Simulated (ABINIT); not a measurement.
Crystal: SnAs.

```
Sn As
1.0
     0.00000    2.84050    2.84050
     2.84050    0.00000    2.84050
     2.84050    2.84050    0.00000
Sn As
1 1
Direct
  0.00000 0.00000 0.00000
  0.50000 0.50000 0.50000
```

Base run:

| Quantity | Value |
| --- | --- |
| Program | ABINIT 10.8.3 (patched build) |
| Functional | WC |
| Potentials or basis | JTH PAW PBE v2.0 |
| Cutoff | 599 eV |
| k mesh | 8 × 8 × 8 |
| Occupations | fermi-dirac, width 0.05 eV |
| Spin | no spin polarisation |

Its results: band gap on the k mesh none (metal or under the smearing width); pressure 1.8 GPa.

Question: The run is repeated on the same cell with these changes: functional from WC to PBE. What comes out?

Answer: Band gap on the k mesh none (metal or under the smearing width); pressure 4.9 GPa.

PBE binds less tightly than WC, so the same cell stands under more pressure.

Caveats: spin-orbit coupling is left out, which moves the levels of the heavy elements; the PAW data sets were made with another functional, which shifts forces and pressure a little (some runs).

Wall times with 2 atoms in the input: WC band structure, 96 s; PBE band structure, 2.3 min. They ran on one thread of Arm Neoverse V2. Launch command: `abinit run.abi > log 2>&1`. This isn't a like-for-like benchmark. The hosts were shared with other jobs.
